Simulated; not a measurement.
**Levels of theory for MgCl2 (P-3m1)**

All numbers come from an electronic-structure code. (Simulation; spin polarisation is off.)

Structure: MgCl2 (started from an entry of an open crystallographic database), at its r2SCAN+rVV10 minimum. Space group P-3m1 (No. 164), trigonal; a = 3.623 Å, c = 5.837 Å in the conventional setting, 22.12 Å³ an atom. Mg is surrounded by 6 Cl at 2.50 Å; Cl is surrounded by 3 Mg at 2.50 Å.

Relaxed lattice by functional, symmetry kept:
```json
{"functional": "PBE-D3(BJ)", "k mesh": "12×12×4", "a (Å)": "3.624", "c (Å)": "5.859", "volume (Å³/atom)": "22.21"}
{"functional": "r2SCAN+rVV10", "k mesh": "12×12×4", "a (Å)": "3.623", "c (Å)": "5.837", "volume (Å³/atom)": "22.12"}
{"functional": "PBE-D4", "k mesh": "12×12×4", "a (Å)": "3.634", "c (Å)": "5.912", "volume (Å³/atom)": "22.54"}
```

Gaps on the r2SCAN+rVV10 cell, each the least over its mesh and the special points:
```json
{"level": "LDA", "k mesh": "12×12×4", "gap (eV)": "5.16", "kind": "direct", "edges": "Γ", "least direct gap (eV)": "5.16", "rough cost": "4 core-seconds"}
{"level": "PBE", "k mesh": "12×12×4", "gap (eV)": "5.55", "kind": "direct", "edges": "Γ", "least direct gap (eV)": "5.55", "rough cost": "6 core-seconds"}
{"level": "r2SCAN", "k mesh": "12×12×4", "gap (eV)": "6.41", "kind": "direct", "edges": "Γ", "least direct gap (eV)": "6.41", "rough cost": "11 core-seconds"}
{"level": "HSE06", "k mesh": "6×6×4", "gap (eV)": "6.95", "kind": "direct", "edges": "Γ", "least direct gap (eV)": "6.95", "rough cost": "80 core-seconds"}
{"level": "DDH-PBE0", "k mesh": "6×6×4", "gap (eV)": "8.53", "kind": "direct", "edges": "Γ", "least direct gap (eV)": "8.53", "rough cost": "2.1 core-minutes"}
{"level": "PBE0", "k mesh": "6×6×4", "gap (eV)": "7.69", "kind": "direct", "edges": "Γ", "least direct gap (eV)": "7.69", "rough cost": "80 core-seconds"}
{"level": "LC-ωPBE", "k mesh": "6×6×4 alone", "gap (eV)": "12.44", "kind": "direct", "edges": "Γ", "least direct gap (eV)": "12.44", "rough cost": "60 core-seconds"}
{"level": "Hartree-Fock", "k mesh": "6×6×4", "gap (eV)": "14.42", "kind": "direct", "edges": "Γ", "least direct gap (eV)": "14.42", "rough cost": "100 core-seconds"}
{"level": "G0W0@PBE (198 empty bands, 120 eV, 6×6×4)", "k mesh": "6×6×4", "gap (eV)": "8.02", "kind": "–", "edges": "Γ (mesh)", "least direct gap (eV)": "–", "rough cost": "7 core-minutes"}
```
PBE: smearing of 0.02 eV; the others have fixed occupations.
Wave cutoffs: 420 eV, 500 eV (r2SCAN).
A mesh marked alone had no extra points solved.
The G0W0 gap is PBE's gap over the path plus the quasiparticle shift read on the mesh. No extrapolation in bands, cutoff or mesh was made for G0W0.
Costs come from shared machines and give only the order; PBE's includes the band path. The runs had 2 threads of Arm Neoverse V1, with other jobs on the host.

With HSE06 the gap is 6.95 eV and direct, at Γ.

r2SCAN covers 61 % of the step from PBE to HSE06, while HSE06 needs about 7 times r2SCAN's cost (on a coarser mesh). All these functionals give a gap of the same kind, direct.

The meshes of the hybrids are coarse, so their gaps aren't converged to the digits shown.
